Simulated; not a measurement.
Two inputs for MgH₈C₂S₂N₂O₄

Cell: a structure deposited in the COD, its atoms then relaxed with PBE in this cell.

Space group P2_1/c (No. 14); a = 7.8690, b = 9.0300, c = 7.4880 Å, β = 113.63°.

| site | Wyckoff | site symmetry | x | y | z |
| --- | --- | --- | --- | --- | --- |
| Mg | 2a | -1 | 0.0000 | 0.0000 | 0.0000 |
| H3 | 4e | 1 | 0.2509 | 0.9428 | 0.8409 |
| H7 | 4e | 1 | 0.8699 | 0.1959 | 0.6803 |
| H11 | 4e | 1 | 0.7886 | 0.0381 | 0.6113 |
| H15 | 4e | 1 | 0.3241 | 0.8792 | 0.0503 |
| C | 4e | 1 | 0.7283 | 0.7102 | 0.8600 |
| S | 4e | 1 | 0.5975 | 0.5614 | 0.8122 |
| N | 4e | 1 | 0.8225 | 0.8165 | 0.8982 |
| O31 | 4e | 1 | 0.2094 | 0.8858 | 0.9299 |
| O35 | 4e | 1 | 0.8832 | 0.0913 | 0.7208 |

One atom of each set is listed.

Reference run. All values are calculated (DFT, PBE, plane waves and PAW, scalar-relativistic, 420 eV cutoff, Γ-centred 3×2×3 k-points, Fermi–Dirac smearing 0.02 eV), not measured.

Task: The input is changed as follows: `scf.occupations.width`: 0.02 → not typed; `scf.occupations.method`: fermi_dirac → tetrahedron. What happens to V_zz (10²¹ V/m²) and η?

Result: 

| site | V_zz reference | η reference | V_zz changed | η changed |
| --- | --- | --- | --- | --- |
| Mg | -1.21 | 0.91 | -1.20 | 0.91 |
| H3 | 3.24 | 0.11 | 3.24 | 0.11 |
| H7 | 3.46 | 0.14 | 3.46 | 0.14 |
| H11 | 3.62 | 0.14 | 3.62 | 0.14 |
| H15 | 3.44 | 0.10 | 3.44 | 0.10 |
| C | -2.93 | 0.04 | -2.93 | 0.04 |
| S | 21.7 | 0.08 | 21.7 | 0.08 |
| N | -3.68 | 0.13 | -3.68 | 0.13 |
| O31 | -12.84 | 0.78 | -12.84 | 0.78 |
| O35 | -14.90 | 0.67 | -14.90 | 0.67 |

No V_zz moves by more than 0.01. The gap of 4.3 eV is far wider than the smearing, so the levels stay full or empty whatever the smearing's form; with a small gap this would fail. New warnings: band table not solved further, tetrahedron derivatives may miss energy slope.

On the reference run: The lattice is static: at room temperature water may turn and average the couplings of its hydrogen.

Of two timed runs behind this (inputs of 38 atoms), the shorter needed 39 s of wall time and the longer 5 min, on one thread of Intel Xeon Platinum 8488C (Sapphire Rapids). Launch command: `dft run input.yaml --threads 1 --pin off --max-ram 3072MiB --backend cpu --events-out ev --progress --plain --runs-dir out`. The hosts were shared, so the times are rough. The program was a development build.
